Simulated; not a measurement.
# CuCl2: properties at the relaxed cell

This session takes CuCl2 and sets out to compute bands, density of states and charges and see how the gap depends on the functional.

Computed with an electronic-structure code (DFT PBE+D3(BJ), scalar-relativistic, plane waves, PAW, unless a step's input says otherwise).

1 further run of the same task is left out (set aside as unsound or not needed).

**1. The system as given**

The structure is monoclinic, space group C2/m (No. 12). Conventional cell: a = 6.870 Å, b = 3.316 Å, c = 6.574 Å, α = 90.00°, β = 119.48°, γ = 90.00°. Cu (site symmetry 2/m) has 4 Cl at 2.28 Å as nearest neighbours. Cl (site symmetry m) is surrounded by 2 Cu at 2.28 Å.

Coordinates:

```
Cu Cl
1.0
     3.43510   -1.65803    0.00492
     3.43510    1.65803    0.00492
    -3.24362    0.00000    5.71758
Cu Cl
1 2
Direct
  0.00000 0.00000 0.00000
  0.72493 0.72493 0.23864
  0.27507 0.27507 0.76136
```

It is the result of an earlier relaxation at this level (volume 21.73 Å³/atom; gap on the mesh: 0.09 eV, site moments up to 0.5 μB).

**2. Static run: bands, density of states and charges**

Contents of input.yaml:

```yaml
crystal:
  lattice:
    - [3.4351039264, -1.6580312768, 0.0049194944]
    - [3.4351039264, 1.6580312768, 0.0049194944]
    - [-3.2436202363, 0.0, 5.7175807708]
  atoms:
    - { symbol: Cu, position: [0.0, 0.0, 0.0], spin: 0.57 }
    - { symbol: Cl, position: [0.7249296238, 0.7249296238, 0.2386416551], spin: 0.21 }
    - { symbol: Cl, position: [0.2750703762, 0.2750703762, 0.7613583449], spin: 0.21 }
basis:
  ecutwfc: 420
kpoints:
  mp_grid: { grid: [12, 12, 6] }
  band_path:
    path:
      - [[0.0, 0.0, 0.0], [-0.32686313, 0.32686313, 0.0]]
      - [[-0.67313687, -0.32686313, 0.0], [-0.5, -0.5, 0.0], [0.0, 0.0, 0.0], [-0.5, -0.5, 0.5], [-0.71267516, -0.28732484, 0.5]]
      - [[-0.28732484, 0.28732484, 0.5], [0.0, 0.0, 0.5], [0.0, 0.0, 0.0]]
      - [[-0.5, 0.0, 0.5], [0.0, 0.0, 0.0], [-0.5, 0.0, 0.0]]
    npoints: 14
hamiltonian:
  xc: pbe
  dispersion: d3bj
scf:
  occupations: { method: gaussian, width: 0.01 }
output:
  forces: true
  stress: true
  eigenvalues: true
  populations: true
  dos: { projected: true, de: 0.02, nscf_kmesh: { grid: [18, 18, 9] } }
  bader: true
magnetization:
  spin_polarized: true
checkpoint:
  read: start.run
  write: ck
  compress: false
  write_wavefunctions: false
  write_every: 100000
```

Output:

```text
Warning: checkpoint.read: spin seed differs: saved 0006c0529286…, current f7ccf31ce331…; the loaded state replaces the seed-built initial guess (but the starting_ns of a DFT+U solve that opens without the state's occupation matrices), so the run may converge into the producing seed's basin, or, where the symmetry group that follows from this deck's starting moments and starting_ns does not hold the saved magnetisation, lose that magnetisation at its first build. Where atoms have moved since the state was saved, this difference can also decide whether moments are moved with them. A self-consistent run of this deck without the state starts from its starting moments and, under a DFT+U term, its starting_ns
Warning: RAYON_NUM_THREADS=1 ignored (pool sized by the plan → 1); use --threads N
Engine: dft, x86_64-unknown-linux-gnu
Pseudopotentials: kind: paw
Pseudopotential: Cu, paw, valence charge 19, recommended cutoff 420 eV (normal), Cu.paw
Pseudopotential: Cl, paw, valence charge 7, recommended cutoff 420 eV (normal), Cl.paw
Functional definition: PBE
  parameter kappa = 0.804
  parameter beta = 0.06672455060314922
  exchange = pbe_x(kappa = kappa, mu = beta*pi^2/3)
  correlation = pbe_c(beta = beta)
Crystal: 3 atoms, lattice volume = 65.182 Å³
Basis set: ecut = 420 eV, 1271 PW (Γ), exchange–correlation on 54×54×90 points (8 copies of the dense FFT grid, shifted against one another)
Bands: 21, of which v1, the nominal top of the filled ones, is band 17 counted from 1 (16 counted from 0)
Symmetry: 4 space group operations
Space group: C2/m (ITA 12), of the structure as read, at distance tolerance 4.0e-5 Å
Magnetic group: BNS 12.58 (UNI 65), of the structure as read, at distance tolerance 4.0e-5 Å
k-points: 242 of 864
Non-local potential: Cu, projectors of the file, l = 0: 3, l = 1: 2, l = 2: 3, l = 3: 1
Non-local potential: Cl, projectors of the file, l = 0: 2, l = 1: 2, l = 2: 2
PAW form: soft (Blöchl's): semilocal exchange-correlation on the pseudo side does not see the compensation charge
PAW one-centre angular grid: Cu, 590 points (default); XC on 64 Gauss nodes
PAW one-centre angular grid: Cl, 110 points (default); XC on 64 Gauss nodes
Initial density: read from a saved state, or passed on in memory by an earlier SCF of this step, an earlier step, the calling program or the single point that the run made first
Stability of the state it starts from, as read at its close in the collinear treatment: not read negative (Ritz values of 1 − χ₀K, real part plus size of imaginary part, from 0.78 to 1.3, by its mixing steps under the symmetry group of the SCF that read it); its run was given moments
Starting moments: Σ|m| = 0.99 μB on 3 of 3 sites; this step starts from the density that it was given
Initial wavefunctions: pseudopotential atomic-orbital guess
Functional: x = pbe(κ = 0.804, μ = 0.2195149727645171), c = pbe(β = 0.06672455060314922)
iter 1 solved again at ethr=3.15e-7 eV; its pass at ethr=3.10e-3 eV (dr2=1.04e-4 eV) is discarded
SCF iter   1: F=—  HF=-8786.357901 eV  |F-HF|=—  |Δ(HF+E_count)|=         —  Δρ=4.00e-7 (↑2.72e-7 ↓4.00e-7)  dr2=1.39e-10  dr2_m=2.99e-11  M=1.000 μB ∫|m|=1.070 μB  β_m=0.30  ethr=3.15e-7  ⟨swp⟩=3.0  Hψ=77163  notcnv=0
eigensolver tolerance schedule: the retry pair's looser diagonalisation over-reported the residual by 745669.83 of it (diagonalisation noise at an unbounded share of the residual, at the tolerance the schedule requests for it); recorded, not acted on — ethr = c·dr2/N_el stays at c = 1.0e-1
preconditioner: auto → Resta (q_TF=auto, 2.436 Å⁻¹)  ε∞=5.2  [insulator: Δε(μ)=0.094 eV  Ē_g=11.280 eV  σ=0.010 eV  W_gap=1.00  n_scr=18 (ndim 8)  ℏωp=23.0 eV  f_vac=0.126  D(μ)=0.00/eV (n_scr^D=0)  ε∞_Penn≈5.2]
spin=Collinear: Resta preconditioning applied to the charge; magnetization (m = ρ↑ − ρ↓) channel mixes plain (no charge-response kernel on spin).
SCF iter   2: F=—  HF=-8786.357899 eV  |F-HF|=—  |Δ(HF+E_count)|=   1.66e-6  Δρ=2.16e-7 (↑9.38e-8 ↓2.16e-7)  dr2=3.83e-11  dr2_m=3.96e-12  M=1.000 μB ∫|m|=1.070 μB  β_m=0.26  ethr=1.00e-12  ⟨swp⟩=5.3  Hψ=41454  notcnv=0
SCF iter   3: F=-8786.357899 eV  HF=-8786.357899 eV  |F-HF|=4.00e-11  |Δ(HF+E_count)|=  1.09e-11  Δρ=7.08e-8 (↑6.28e-8 ↓7.08e-8)  dr2=5.03e-12  dr2_m=4.92e-13  M=1.000 μB ∫|m|=1.070 μB  ethr=1.00e-12  ⟨swp⟩=1.0  Hψ=22264  notcnv=0
SCF 1 converged in 3 iterations: F = -8786.357899 eV  dr2 = 5.03e-12
NSCF: frozen V_eff on 130 k-points
NSCF: frozen V_eff on 775 k-points
SCF converged after 3 iterations
Magnetization: 1.0000 μB (17.0000 up, 16.0000 down)
Absolute magnetization: 1.0589 μB (∫|ρ↑−ρ↓|, with the PAW one-centre terms)
Spin contamination: 0.0011 ħ² per cell (⟨S²⟩ above its minimum at these occupations)
Per-site moments (μB) at R_I (Å): [(0.515965235691735, 0.9416997226733824), (0.1884708726958891, 0.9416997226733824), (0.18847087269588922, 0.9416997226733824)]
Free energy (F): -8786.357899 eV
Harris-Foulkes:  -8786.357899 eV  (|F-HF|=4.00e-11)
Internal energy: -8786.357899 eV  (E = F + TS)
E sigma→0 (E₀):  -8786.357899 eV
Fermi energy:    4.513529 eV
--- Per-component energies (eV) ---
  E_band       = -608.999188
  E_kinetic    = 618.777723
  E_local      = -7086.939843  (includes V_loc(G=0)·N_el)
  E_nonlocal   = 449.622091
  E_hartree    = 3106.502939
  E_xc         = -301.591705
  E_vxc        = -356.640025  (∫ρ·V_xc dr)
  E_paw        = -2982.360547  (= ΣΔE_a)
  E_vpaw       = -446.825362  (= ΣTr[D̂ρ^β])
  E_aug_tail   = 0.000459  (compensation charges beyond the density's cutoff)
  E_ewald      = -2589.659874
  E_disp       = -0.709142  (pairwise vdW)
  E_smearing   = -0.000000  (= −TS)
  E_closure    = 0.000000  (closes the sum)
  Σ components = -8786.357899   (vs F -8786.357899, Δ=0.00e0)
--- Forces (eV/Å), atoms counted from 1 ---
  atom   1  Cu    -0.00000000     0.00000000     0.00000000
  atom   2  Cl    -0.00020469    -0.00000000     0.00015020
  atom   3  Cl     0.00020469     0.00000000    -0.00015020
  max |Σ_I F_I| component: 2.71e-20 eV/Å
--- Stress (GPa, compression-positive) ---
        0.000782       0.000000       0.005352
        0.000000       0.002431       0.000000
        0.005352       0.000000       0.007373
  P = ⅓ Tr σ = 0.0035 GPa (0.035 kbar)
--- Band table (eV; the first three rows and the last of 484) ---
  k-point 0 ↑: bands = ["-108.0663", "-65.7874", "-65.7688", "-64.7301", "-11.1359", "-10.1843", "-0.9524", "-0.1666", "1.0148", "1.9837", "2.2795", "2.5336", "2.5534", "2.7329", "2.9461", "3.6451", "4.4121", "8.6218", "10.1416", "12.7968", "14.4713"]
  k-point 1 ↑: bands = ["-108.0663", "-65.7874", "-65.7687", "-64.7301", "-11.1030", "-10.2302", "-0.8241", "-0.1632", "1.0323", "1.9749", "2.2795", "2.4701", "2.5179", "2.6481", "2.8196", "3.6920", "4.4258", "8.8926", "10.2086", "12.7742", "14.4970"]
  k-point 2 ↑: bands = ["-108.0663", "-65.7874", "-65.7687", "-64.7301", "-11.0250", "-10.3339", "-0.5191", "-0.1565", "1.0808", "1.8673", "2.1269", "2.2794", "2.4870", "2.5998", "2.6993", "3.7610", "4.4526", "9.4722", "10.3451", "12.6862", "14.5004"]
  k-point 241 ↓: bands = ["-107.3777", "-64.9139", "-64.8959", "-64.4796", "-10.3960", "-9.9421", "-0.4898", "0.5423", "0.7424", "1.0255", "2.1386", "2.3152", "2.4383", "2.7414", "3.0324", "3.7127", "5.1557", "10.4793", "11.8499", "12.3494", "14.3984"]
--- Löwdin populations: 3 sites ---
  site symbol       q [e]    m [muB]
     0     Cu     18.0771     0.4504
     1     Cl      7.3783     0.2742
     2     Cl      7.3783     0.2742
  spilling = 0.005040 (of n_electrons = 33.000000)
--- Bader charges: 3 sites ---
  site symbol  charge [e]  shift [e]    m [muB]
     0     Cu      0.9020     0.0021     0.5027
     1     Cl     -0.4510     0.0011     0.2486
     2     Cl     -0.4510     0.0011     0.2486
  estimated error of the sums over rays = 1.8e-4 e
```

Wall time 75 s (1 thread of an x86-64 CPU, shared host); peak memory 1.1 GiB.

start.run is the saved state of the run that this one goes on from.

By site:

```csv
atom,moment in the atom's sphere (μB),Löwdin electrons,Bader charge (e),Bader volume (Å³)
Cu1,0.52,18.08,+0.90,11.7
Cl2,0.19,7.38,-0.45,26.7
Cl3,0.19,7.38,-0.45,26.7
```

The Löwdin counts miss 0.17 of the 33 electrons, which the atomic orbitals do not span, so they are no charges.

From bands.tsv, the levels nearest the gap at the path's corners, in eV from the valence-band top:

| point | band 15 dn | band 16 up | band 16 dn | band 17 up | band 17 dn | band 18 up | band 18 dn | band 19 up |
| --- | --- | --- | --- | --- | --- | --- | --- | --- |
| Γ | -1.33 | -0.82 | -0.53 | -0.05 | 0.79 | 4.16 | 4.28 | 5.68 |
| C | -1.35 | -1.15 | -0.83 | -0.44 | 0.47 | 5.55 | 5.71 | 7.21 |
| C2 | -1.35 | -1.15 | -0.83 | -0.44 | 0.47 | 5.55 | 5.71 | 7.21 |
| Y2 | -1.44 | -0.71 | -0.41 | 0.00 | 0.84 | 5.24 | 5.35 | 6.17 |
| Γ | -1.33 | -0.82 | -0.53 | -0.05 | 0.79 | 4.16 | 4.28 | 5.68 |
| M2 | -1.43 | -1.09 | -0.75 | -0.16 | 0.69 | 5.87 | 6.01 | 7.32 |
| D | -1.08 | -1.13 | -0.80 | -0.57 | 0.38 | 5.43 | 5.60 | 6.54 |
| D2 | -1.08 | -1.13 | -0.80 | -0.57 | 0.38 | 5.43 | 5.60 | 6.54 |
| A | -1.53 | -0.68 | -0.39 | 0.00 | 0.84 | 5.34 | 5.51 | 5.94 |
| Γ | -1.33 | -0.82 | -0.53 | -0.05 | 0.79 | 4.16 | 4.28 | 5.68 |
| L2 | -1.52 | -0.75 | -0.45 | -0.13 | 0.77 | 4.52 | 4.67 | 5.72 |
| Γ | -1.33 | -0.82 | -0.53 | -0.05 | 0.79 | 4.16 | 4.28 | 5.68 |
| V2 | -1.48 | -0.86 | -0.57 | -0.56 | 0.41 | 5.29 | 5.45 | 6.16 |

Highest filled and lowest empty level along the path:

```
distance (1/Å)  highest filled (eV)  lowest empty (eV)
          0.00                -0.05               0.79
          0.35                -0.45               0.44
          0.71                -0.19               0.69
          1.06                -0.22               0.69
          1.29                -0.51               0.41
          1.47                -0.62               0.30
          1.66                -0.36               0.53
          1.85                -0.02               0.82
          2.12                -0.03               0.82
          2.42                -0.08               0.77
          2.72                -0.07               0.78
          3.01                -0.05               0.79
          3.27                -0.09               0.76
          3.53                -0.14               0.72
          3.80                -0.16               0.69
          4.03                -0.36               0.51
          4.26                -0.75               0.18
          4.49                -0.69               0.25
          4.67                -0.57               0.38
          4.98                -0.67               0.30
          5.29                -0.57               0.08
          5.60                -0.21               0.65
          5.83                 0.00               0.84
          5.99                -0.02               0.82
          6.15                -0.04               0.80
          6.30                -0.05               0.79
          6.54                -0.21               0.68
          6.85                -0.44               0.45
          7.16                -0.28               0.59
          7.47                -0.09               0.77
          7.78                -0.51               0.38
          8.09                -0.61               0.31
          8.40                -0.56               0.40
```

States per cell in windows of 1 eV, from dos.tsv and pdos.tsv (zero at the valence-band top):

```
from  to  total  Cu 3d  Cl 3p
  -5  -4   3.28   0.89   2.17
  -4  -3   4.02   1.38   2.53
  -3  -2   4.89   2.53   2.27
  -2  -1   5.24   3.37   1.77
  -1   0   2.53   1.10   1.40
   0   1   1.00   0.46   0.52
   1   2   0.00   0.00   0.00
   2   3   0.00   0.00   0.00
   3   4   0.00   0.00   0.00
   4   5   0.17   0.00   0.03
   5   6   1.62   0.01   0.32
```

Below -5 eV lie 13 or so more states.

(Part 1 of 3 ends here.)
